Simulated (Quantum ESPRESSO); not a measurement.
A calculation with Quantum ESPRESSO 7.5 of EuCoO3 (ASE script, structure from a POSCAR):

run.py

```python
import numpy as np
from ase.calculators.espresso import Espresso, EspressoProfile
from ase.io import read

atoms = read('POSCAR')
atoms.set_initial_magnetic_moments([7.0, 2.0, 0.0, 0.0, 0.0])

input_data = {
    'control': {'calculation': 'scf', 'prefix': 'pwscf', 'outdir': './tmp', 'tprnfor': True, 'tstress': True, 'disk_io': 'nowf'},
    'system': {'ecutwfc': 55.0, 'ecutrho': 440.0, 'nbnd': 39, 'occupations': 'smearing', 'smearing': 'fd', 'degauss': 0.00367493, 'nspin': 2},
    'electrons': {'conv_thr': 1e-09, 'electron_maxstep': 120, 'mixing_beta': 0.3},
}
pseudopotentials = {'Eu': 'Eu.paw.z_17.atompaw.wentzcovitch.v1.2.upf', 'Co': 'Co_pbe_v1.2.uspp.F.UPF', 'O': 'O.pbe-n-kjpaw_psl.0.1.UPF'}
profile = EspressoProfile(command='pw.x', pseudo_dir='pseudo')
dft = Espresso(profile=profile, input_data=input_data, pseudopotentials=pseudopotentials, kpts=(7, 7, 7), koffset=(0, 0, 0))
atoms.calc = dft

print(f'energy {atoms.get_potential_energy():.8f} eV')
print('forces (eV/A)')
print(np.round(atoms.get_forces(), 6))
print('stress (eV/A^3, Voigt)')
print(np.round(atoms.get_stress(), 8))
print(f'Fermi level {dft.get_fermi_level():.4f} eV')
```

Contents of POSCAR:

```
EuCoO3
1.0
    3.7701150000      0.0000000000      0.0000000000
    0.0000000000      3.7701150000      0.0000000000
    0.0000000000      0.0000000000      3.7701150000
Eu Co O
1 1 3
Direct
    0.5000000000      0.5000000000      0.5000000000
    0.0000000000      0.0000000000      0.0000000000
    0.0000000000      0.0000000000      0.5000000000
    0.0000000000      0.5000000000      0.0000000000
    0.5000000000      0.0000000000      0.0000000000
```

Potentials or basis: SSSP 1.3 efficiency PBE.

Launch:

```bash
$ OMP_NUM_THREADS=1 python run.py
```

The cell comes from a database or a generator and needn't be the stable form of this composition.

Q: Write the same calculation in another form: native input, structure typed inline.

A: As run:

File pw.in:

```
&CONTROL
  calculation = 'scf'
  prefix = 'pwscf'
  outdir = './tmp'
  pseudo_dir = './pseudo'
  tprnfor = .true.
  tstress = .true.
  disk_io = 'low'
/
&SYSTEM
  ibrav = 0
  nat = 5
  ntyp = 3
  ecutwfc = 55
  ecutrho = 440
  nbnd = 39
  occupations = 'smearing'
  smearing = 'fd'
  degauss = 0.00367493
  nspin = 2
  starting_magnetization(1) = 0.4118
  starting_magnetization(2) = 0.1176
  starting_magnetization(3) = 0
/
&ELECTRONS
  conv_thr = 1d-09
  electron_maxstep = 120
  mixing_beta = 0.3
/
ATOMIC_SPECIES
Eu   151.9640 Eu.paw.z_17.atompaw.wentzcovitch.v1.2.upf
Co    58.9332 Co_pbe_v1.2.uspp.F.UPF
O     15.9990 O.pbe-n-kjpaw_psl.0.1.UPF
CELL_PARAMETERS angstrom
   3.7701150000    0.0000000000    0.0000000000
   0.0000000000    3.7701150000    0.0000000000
   0.0000000000    0.0000000000    3.7701150000
ATOMIC_POSITIONS crystal
Eu     0.5000000000    0.5000000000    0.5000000000
Co     0.0000000000    0.0000000000    0.0000000000
O      0.0000000000    0.0000000000    0.5000000000
O      0.0000000000    0.5000000000    0.0000000000
O      0.5000000000    0.0000000000    0.0000000000
K_POINTS automatic
7 7 7 0 0 0
```

The input pp_density.in:

```
&INPUTPP
  prefix = 'pwscf'
  outdir = './tmp'
  filplot = 'density.dat'
  plot_num = 0
/
&PLOT
  nfile = 1
  filepp(1) = 'density.dat'
  iflag = 3
  output_format = 6
  fileout = 'density.cube'
/
```

File pp_potential.in:

```
&INPUTPP
  prefix = 'pwscf'
  outdir = './tmp'
  filplot = 'potential.dat'
  plot_num = 11
/
&PLOT
  nfile = 1
  filepp(1) = 'potential.dat'
  iflag = 3
  output_format = 6
  fileout = 'potential.cube'
/
```

The input pp_spin.in:

```
&INPUTPP
  prefix = 'pwscf'
  outdir = './tmp'
  filplot = 'spin.dat'
  plot_num = 6
/
&PLOT
  nfile = 1
  filepp(1) = 'spin.dat'
  iflag = 3
  output_format = 6
  fileout = 'spin.cube'
/
```

Potentials or basis: SSSP 1.3 efficiency PBE.

Run with:

```sh
$ OMP_NUM_THREADS=1 pw.x -in pw.in > pw.out
$ OMP_NUM_THREADS=1 pp.x -in pp_density.in > pp_density.out
$ OMP_NUM_THREADS=1 pp.x -in pp_potential.in > pp_potential.out
$ OMP_NUM_THREADS=1 pp.x -in pp_spin.in > pp_spin.out
```

Both were run:

|  | ASE script, structure from a POSCAR | native input, structure typed inline |
| --- | --- | --- |
| Pressure | 2.9 GPa | 2.9 GPa |
| Band gap on the k mesh | none (metal or under the smearing width) | none (metal or under the smearing width) |
| Net moment | 7.87 μB per cell | 7.87 μB per cell |
| Absolute moment | 7.96 μB per cell | 7.96 μB per cell |
| Site moments | Eu +6.30; Co +1.28; O +0.01 μB | Eu +6.30; Co +1.28; O +0.01 μB |
| Valence electrons inside the program's atomic spheres | Eu 13.86; Co 14.00; O 5.21 | Eu 13.86; Co 14.00; O 5.21 |

Keys that steer only the numerical path or the files written may differ.

Caveat: spin-orbit coupling is left out, which moves the levels of the heavy elements; without U or exact exchange the f levels are misplaced, which can close gaps and shift moments and volumes.

Cost: of two timed runs behind this (PBE single point; inputs of 5 atoms), the shorter needed 2.3 min of wall time and the longer 2.4 min, on one thread of AMD EPYC 9R45 (Zen 5). The hosts were shared, so the times are rough.
